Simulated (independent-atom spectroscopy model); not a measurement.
Line intensities are computed for a thin foil, without absorption or detector efficiency. Only a fixed set of main lines is modelled (Kα, Kβ; from Sc Lℓ, Lη, Lα, Lβ1-4,6,15, Lγ1-3; from Gd Mα and Mβ, which are rough), and Siegbahn partners within 80 eV are merged at their weighted mean. Lines under 0.5 % are left out. Conditions: 300 keV beam, spectrum up to 20 keV.

Q: Which composition gives this spectrum?

```
energy (keV)  relative intensity
       0.677               100.0
       2.347                95.8
       2.444                49.6
       3.795                 2.1
       4.142                0.69
       4.285                55.2
       4.620                24.7
       4.690                 9.8
       4.935                 8.4
       5.281                 3.8
       5.549                 2.2
       9.184                 3.3
      10.450                 6.4
      10.551                56.4
      11.349                0.60
      12.142                0.82
      12.307                 2.8
      12.614                21.9
      12.620                12.1
      12.794                 3.1
      14.765                 4.5
      15.097                0.73
      15.216                0.87
```

In this model the signal per atom, relative to the largest, is 0.348 for the peak at 0.677, 1.00 for the peak at 2.347, 0.576 for the peak at 4.285.

A. CsPbF₃
B. Cs₂Pb₂F
C. Cs₂Pb₃F₄
D. Cs₂Pb₂F₃

A: A. Assignments: 0.677 F Kα1,2, 2.347 Pb Mα1,2, 2.444 Pb Mβ, 3.795 Cs Lℓ, 4.142 Cs Lη, 4.285 Cs Lα1,2, 4.620 Cs Lβ1, 4.690 Cs Lβ3,4, 4.935 Cs Lβ2,15, 5.281 Cs Lγ1, 5.549 Cs Lγ2,3, 9.184 Pb Lℓ, 10.450 Pb Lα2, 10.551 Pb Lα1, 11.349 Pb Lη, 12.142 Pb Lβ6, 12.307 Pb Lβ4, 12.614 Pb Lβ1, 12.620 Pb Lβ2,15, 12.794 Pb Lβ3, 14.765 Pb Lγ1, 15.097 Pb Lγ2, 15.216 Pb Lγ3. Intensity over signal per atom gives F 100.0/0.348 ≈ 290, Pb 95.8/1.00 ≈ 96, Cs 55.2/0.576 ≈ 96, in the ratio 3 : 1 : 1.
